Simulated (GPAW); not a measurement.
AgPt in GPAW: convergence with bands over the usual count

AgPt:

```
CELL_PARAMETERS angstrom
2.78305 0.00000 0.00000
-1.39152 2.41019 0.00000
0.00000 0.00000 4.79511
ATOMIC_POSITIONS crystal
Pt 0.66667 0.33333 0.00000
Ag 0.00000 0.00000 0.50000
```

The cell comes from a database or a generator and needn't be the stable form of this composition.

| Property | Result |
| --- | --- |
| Program | GPAW 26.7.0 |
| Task | convergence study |
| Functional | LDA |
| Potentials or basis | the program's PAW data sets (release 1.2.1) made for this functional |
| Cutoff | 600 eV |
| Basis | pw |
| k mesh | 7 × 7 × 4 |
| Occupations | fermi-dirac, width 0.05 eV |
| Spin | no spin polarisation |

These are the settings of the first run; the series varies bands over the usual count, with any setting tied to it.

Hardware: 1 thread of AMD EPYC 7R13 Processor (Zen 3), on a shared host.

```
bands over the usual count  energy less the tightest run, at zero smearing (meV/atom)  SCF cycles  CPU time (s)  peak memory (GiB)
                      0.72                                                       0.00          10           9.1               0.15
                       0.8                                                       0.00          10           9.2               0.15
                       0.9                                                       0.00          10            10               0.15
                         1                                                       0.00          10            11               0.16
                       1.3                                                       0.00          11            14               0.16
                       1.7                                                       0.00          11            18               0.17
                       2.5                                                       0.00          11            25               0.17
```

Against the tightest run, the energy stays within 1 meV/atom from 0.72 on. The tightest run that finished is the yardstick and may itself not be fully converged.

Caveat, for the tightest run too: the k mesh is coarse (spacing up to 0.37 Å⁻¹), so the values aren't converged. Spin-orbit coupling is left out, which matters for the levels of Pt.
